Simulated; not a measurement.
# HfRu: how the free axis answers a strain

HfRu, Pm-3m, a = 3.248 Å. The structure is a COD entry; whether it is the stable form wasn't checked. The program: PBE, PAW, 420 eV, Γ-centred 14×14×14 mesh on 2 atoms, Gaussian smearing 0.10 eV; no spin polarisation. Series: biaxial strain in the a-b plane, c and atoms relaxed; x is the strain in per cent. y is the change of c in per cent of 3.248 Å.

```tsv
x (%)	y (%)
-3.0	?
-2.0	1.29
-1.0	0.62
0.0	0.00
1.0	-0.57
2.0	-1.08
3.0	-1.57
```

Fit y = c1 x + c2 x² to the other rows, say what c1 measures, and predict the missing y.

Least squares on the rows shown. y = −0.5949 x + 0.02453 x². With no stress along c, c1 = −2C12/C11 = -0.595. At x = -3.0 the fit asked for gives 2.01 %. The run gave 2.05 %, so the fit is 0.04 % too low, 1.1 % of the span of the series, against an rms of 0.006 % on the fitted rows. The row lies outside the fitted range. With a term in x³ added, a fit to the same known rows predicts 2.03 %, which recovers part of the miss; the known rows don't hold the rest.

Spin–orbit coupling is left out, which can shift energies with elements as heavy as these.

Wall time of the runs with 2 atoms in the input, where recorded: PBE single point, 3.4 s; PBE cell relaxation (6 runs), 63 to 69 s each. They ran on one thread (processor not recorded). The times give a sense of scale, and aren't a controlled comparison. The program was a development build.
